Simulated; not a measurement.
Runs of the program on TiPd. The structure is cubic, space group Pm-3m (No. 221). The conventional cell has a = 3.180 Å, b = 3.180 Å, c = 3.180 Å, α = 90.00°, β = 90.00°, γ = 90.00°. Around Pd (site symmetry m-3m) lie 8 Ti at 2.75 Å. Ti (site symmetry m-3m) has 8 Pd at 2.75 Å as nearest neighbours.

```csv
task,level,potentials or basis,spin,cell,k mesh,cutoff (eV),pressure (GPa),relaxed volume (Å³/atom)
band structure,PBEsol,"all-electron LAPW, scalar-relativistic",off,as given,6 × 6 × 6,253,(a),-
relaxation of cell and atoms,PBEsol+D3(BJ),"all-electron LAPW, scalar-relativistic",off,relaxed,8 × 8 × 8,-,0.0,14.79
band structure,LDA,"all-electron LAPW, scalar-relativistic",off,as given,8 × 8 × 8,253,-11.5,-
band structure,LDA,"all-electron LAPW, relativistic spinors","SOC, no magnetisation",as given,6 × 6 × 6,255,-11.9,-
relaxation of cell and atoms,PBEsol+D4,"all-electron LAPW, scalar-relativistic",off,relaxed,8 × 8 × 8,-,0.0,(b)
relaxation of cell and atoms,BLYP,"all-electron LAPW, scalar-relativistic",off,relaxed,8 × 8 × 8,-,0.0,16.71
relaxation of cell and atoms,BLYP+D3(BJ),"all-electron LAPW, scalar-relativistic",off,relaxed,8 × 8 × 8,-,0.0,15.08
band structure,PBEsol,"all-electron LAPW, scalar-relativistic",off,as given,8 × 8 × 8,253,-6.9,-
```

Alike in all rows: smearing fermi-dirac 0.05 eV; basis error allowed 0.001 eV/atom.

Question: Fill in the values left out.

Answer: (a) -7.3; (b) 15.21.

Caveats: the k mesh is thin for a metal, which can move the energy by tens of meV per atom (some runs).

Not every run made on this cell is shown here.

Wall-clock times with 2 atoms in the input: PBEsol band structure (2 runs), 11 to 16 s each; LDA band structure, 15 s; PBEsol+D4 cell relaxation, 25 s; BLYP cell relaxation, 37 s; BLYP+D3(BJ) cell relaxation, 41 s; PBEsol+D3(BJ) cell relaxation, 56 s; LDA band structure with spin-orbit coupling, 73 s. They ran on one thread of various Arm Neoverse and Intel Xeon processors. The times give a sense of scale, and aren't a controlled comparison. The hosts were shared, so the times are rough. The program was a development build.
